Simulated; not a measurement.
YAl2Si2

```
Y Al Si
1.0
     4.19500    0.00000    0.00000
    -2.09750    3.63298    0.00000
     0.00000    0.00000    6.58100
Y Al Si
1 2 2
Direct
  0.00000 0.00000 0.00000
  0.33333 0.66667 0.64440
  0.66667 0.33333 0.35560
  0.33333 0.66667 0.25990
  0.66667 0.33333 0.74010
```

Atom numbers follow the list: Y1, Al2, Al3, Si4, Si5.

Conventional cell: a = 4.195 Å, b = 4.195 Å, c = 6.581 Å, α = 90.00°, β = 90.00°, γ = 120.00°. Y (atom 1) has 6 Si at 2.97 Å and 6 Al at 3.37 Å as nearest neighbours. Al (atom 2) is surrounded by 4 Si at 2.50 to 2.53 Å. Si (atom 4) has 4 Al at 2.50 to 2.53 Å as nearest neighbours.

The cell is COD entry 1521447, as deposited and not checked against the literature; nothing was relaxed.

Spin polarisation is left out, and whether a magnetic state lies lower isn't shown here.

All numbers are computed: DFT, PBE, all-electron LAPW, scalar-relativistic; DFT, PBE, PAW with the program's default frozen-core files, scalar-relativistic.

For LAPW: a Γ-centred 9×9×5 k mesh, Fermi–Dirac smearing of 0.05 eV, basis error target 0.5 meV/atom, no spin polarisation. PAW takes a cutoff of 420 eV at this cell. The runs share mesh, smearing and spin set-up. Values come from LAPW unless marked.

```json
{
 "Pressure at this cell": "0.33 GPa",
 "Band gap": "none: with an odd electron count and no spin polarisation the bands can't all be full, a metal in this set-up (spin order or a larger cell could open a gap)",
 "Stress xx, yy, zz (compression positive)": "0.44, 0.44, 0.11 GPa",
 "Largest force": "0.0004 Ry/bohr on Si4",
 "Density of states at the Fermi level (0.2 eV bin)": "1.92 states/eV per cell",
 "Löwdin charges (with 0.16 e of the cell spilling out of the atomic basis, so their sizes and signs hang on that basis)": "Y1 0.46, Al2 0.20, Si4 -0.35 e",
 "Bader charges (from the PAW run)": "Y1 +1.53, Al2 +1.67, Si4 -2.43 e",
 "Volume per atom": "20.06 Å³"
}
```

Of two timed runs behind this (inputs of 5 atoms), the shorter needed 31 s of wall time and the longer 37 s, on 2 threads (processor not recorded). The program was a development build.
